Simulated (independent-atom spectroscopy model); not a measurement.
Simulated characterisation of Ti₃Sb

Density 6.204 g/cm³ (from a cell in the Crystallography Open Database); formula mass 265 g/mol; mass fractions Ti 54.1 %, Sb 45.9 %.

**Photoelectron survey.** Simulated survey. Each area is atoms × Dirac-Hartree-Slater cross section × dipole angular factor (unpolarised light) × TPP-2M mean free path, with flat transmission and tabulated elemental binding energies, so there are no chemical shifts. The TPP-2M gap parameter is set to 0, which shortens the paths if the solid is an insulator. Listed are full shells bound by more than 14 eV, with kinetic energy above 150 eV and area above 1 % of the strongest (a doublet is listed only if both partners pass the cuts on binding and kinetic energy, and then whole if its stronger partner passes 1 %); Auger lines and the 2s levels of N, O and F are left out, and shallow levels are bands in real solids.

Conditions: photon energy 1486.7 eV, 54.7° between source and analyser.

| binding energy (eV) | assignment | relative intensity |
| --- | --- | --- |
| 32.1 | Sb 4d5/2 | 15.7 |
| 32.6 | Ti 3p | 20.6 |
| 33.3 | Sb 4d3/2 | 10.9 |
| 58.7 | Ti 3s | 11.9 |
| 95.6 | Sb 4p | 23.6 |
| 153.2 | Sb 4s | 6.7 |
| 453.8 | Ti 2p3/2 | 100.0 |
| 460.2 | Ti 2p1/2 | 51.4 |
| 528.2 | Sb 3d5/2 | 99.4 |
| 537.5 | Sb 3d3/2 | 68.3 |
| 560.9 | Ti 2s | 59.3 |
| 766.4 | Sb 3p3/2 | 49.6 |
| 812.7 | Sb 3p1/2 | 22.9 |
| 940.0 | Sb 3s | 14.1 |

**X-ray fluorescence.** Calculated with the Sherman equation for a thick sample under monochromatic light: primary fluorescence only, ideal detector. Only a fixed set of main lines is modelled (Kα, Kβ; from Sc Lℓ, Lη, Lα, Lβ1-4,6,15, Lγ1-3; from Gd Mα and Mβ, which are rough), and Siegbahn partners within 80 eV are merged at their weighted mean. Lines under 1 keV or 0.3 % are left out.

Conditions: 40 keV photons, incidence 45°, take-off 45° from the surface.

```tsv
energy (keV)	assignment	relative intensity	depth (μm)
3.604	Sb Lα1,2	0.64	3.7
3.844	Sb Lβ1	0.39	4.3
26.111	Sb Kα2	53.0	58
26.359	Sb Kα1	100.0	59
29.710	Sb Kβ1,3	32.5	68
30.393	Sb Kβ2	6.4	69
```

The depth is the 1/e sampling depth of each line in this geometry.

**Electron mean free paths.** Calculated: TPP-2M for λ, Dirac partial waves of free atoms for elastic scattering, and the effective attenuation length L = λ(1 − 0.738 ω), ω being the single-scattering albedo. The TPP-2M gap parameter is set to 0, which shortens the paths if the solid is an insulator. Both formulas are extrapolated above 2 keV.

TPP-2M valence count per formula unit: 17; free-electron plasmon energy 18.2 eV.

```
energy (eV)  inelastic λ (nm)  elastic (nm)  transport (nm)  albedo  attenuation length (nm)
        224             0.733         0.362            1.10   0.401                    0.516
        300             0.873         0.414            1.41   0.382                    0.627
        500              1.22         0.538            2.37   0.340                    0.917
        565              1.33         0.575            2.73   0.328                     1.01
       1400              2.63         0.961            8.44   0.237                     2.17
       3000              4.82          1.54            24.5   0.164                     4.24
       5000              7.34          2.17            52.6   0.122                     6.67
       8000              10.9          3.03             109   0.090                     10.1
```

**Electron-excited X-ray lines.** Calculated thin-foil intensities (RBEB ionisation, xraylib yields and rates) for an ideal detector. Only a fixed set of main lines is modelled (Kα, Kβ; from Sc Lℓ, Lη, Lα, Lβ1-4,6,15, Lγ1-3; from Gd Mα and Mβ, which are rough), and Siegbahn partners within 80 eV are merged at their weighted mean. Lines under 0.5 % are left out.

Conditions: 200 keV beam, spectrum up to 20 keV.

| energy (keV) | assignment | relative intensity |
| --- | --- | --- |
| 0.395 | Ti Lℓ | 9.0 |
| 0.401 | Ti Lη | 3.2 |
| 0.452 | Ti Lα1,2 | 22.1 |
| 0.458 | Ti Lβ1 | 8.2 |
| 0.529 | Ti Lβ3,4 | 3.0 |
| 3.188 | Sb Lℓ | 1.3 |
| 3.604 | Sb Lα1,2 | 34.3 |
| 3.844 | Sb Lβ1 | 15.0 |
| 3.915 | Sb Lβ3,4 | 5.8 |
| 4.101 | Sb Lβ2,15 | 4.3 |
| 4.349 | Sb Lγ1 | 1.9 |
| 4.509 | Ti Kα1,2 | 100.0 |
| 4.600 | Sb Lγ2,3 | 1.2 |
| 4.932 | Ti Kβ1,3 | 13.0 |
